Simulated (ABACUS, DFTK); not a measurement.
Given: the input of a run of DFTK 0.8.2 on MgSe. 

run.jl

```julia
using DFTK
using PseudoPotentialData
using Unitful, UnitfulAtomic
using LinearAlgebra, Printf
include("save.jl")
disable_threading()

# lattice vectors are the columns
lattice = austrip(1u"Å") * [           0.0         2.7255         2.7255;
                   2.7255            0.0         2.7255;
                   2.7255         2.7255            0.0]
symbols   = [:Se, :Mg]
positions = [[0.5, 0.5, 0.5],
             [0.0, 0.0, 0.0]]
pseudopotentials = PseudoFamily("dojo.nc.sr.pbesol.v0_4_1.standard.upf")
elements = Dict(s => ElementPsp(s, pseudopotentials) for s in unique(symbols))
atoms    = [elements[s] for s in symbols]

build_model(lattice, positions; symmetries=true) =
    model_DFT(lattice, atoms, positions;
              functionals=PBEsol(),
              temperature=austrip(0.05u"eV"),
              smearing=Smearing.FermiDirac(),
              symmetries)
Ecut  = 43.0  # hartree
kgrid = [8, 8, 8]
tol   = 1e-6
to_GPa = ustrip(uconvert(u"GPa", 1u"hartree/bohr^3"))

model = build_model(lattice, positions)
basis = PlaneWaveBasis(model; Ecut, kgrid)
display(basis)
scfres = self_consistent_field(basis;
                               tol,
                               nbandsalg=AdaptiveBands(model; n_bands_converge=18))
display(scfres.energies)
@printf "Fermi level: %.6f eV\n" ustrip(auconvert(u"eV", something(scfres.εF, NaN)))
forces = compute_forces_cart(scfres)
println("Forces (eV/Å)")
for (s, f) in zip(symbols, forces)
    @printf "%-3s %12.6f %12.6f %12.6f\n" s ustrip.(auconvert.(u"eV/Å", f))...
end
stress = compute_stresses_cart(scfres)
println("Stress (GPa)")
display(round.(stress * to_GPa; digits=4))
println("Levels at the first k-point (eV): ", round.(ustrip.(auconvert.(u"eV", scfres.eigenvalues[1][1:scfres.n_bands_converge])); digits=4))
save_scf!(scfres; forces, stress)
```

Potentials or basis: dojo.nc.sr.pbesol.v0_4_1.standard.upf (PBEsol).

Run with:

```bash
$ julia --threads=1 run.jl  # save.jl only writes the numbers to a file and isn't shown; printed stress counts tension as positive
```

Task: Translate it to ABACUS 3.10.1. Potentials or basis there: PseudoDojo NC SR 0.4.1 PBEsol standard, plane waves, cutoff 1184 eV.

Result: As run (cutoffs and basis follow the program's own potentials, and thresholds, step limits or extra output files can differ):

File INPUT:

```
INPUT_PARAMETERS
suffix              MgSe
calculation         scf
basis_type          pw
pseudo_dir          ./
symmetry            1
dft_functional      pbesol
ecutwfc             87
pseudo_rcut         7
nspin               1
nbands              17
ks_solver           dav
smearing_method     fd
smearing_sigma      0.00367493
scf_thr             1e-08
scf_nmax            100
mixing_type         broyden
mixing_beta         0.7
cal_force           1
cal_stress          1
kpar                4
```

STRU

```
ATOMIC_SPECIES
Se 78.9710 Se.upf
Mg 24.3050 Mg.upf

LATTICE_CONSTANT
1.8897261246

LATTICE_VECTORS
0.0000000000 2.7255000000 2.7255000000
2.7255000000 0.0000000000 2.7255000000
2.7255000000 2.7255000000 0.0000000000

ATOMIC_POSITIONS
Direct

Se
0.0
1
0.5000000000 0.5000000000 0.5000000000 1 1 1

Mg
0.0
1
0.0000000000 0.0000000000 0.0000000000 1 1 1
```

KPT

```
K_POINTS
0
Gamma
8 8 8 0 0 0
```

Potentials or basis: PseudoDojo NC SR 0.4.1 PBEsol standard, plane waves.

Command:

```sh
$ OMP_NUM_THREADS=1 mpirun -np 4 abacus > log
```

Both were run:

|  | DFTK | ABACUS |
| --- | --- | --- |
| Pressure | 0.0 GPa | 0.0 GPa |

Pressure is positive in compression.

Wall times with 2 atoms in the input: PBEsol single point in ABACUS, 8.8 s on 4 MPI ranks of AMD EPYC 7R43 (Zen 3). Time covers all that its run computed. The hosts were shared with other jobs.
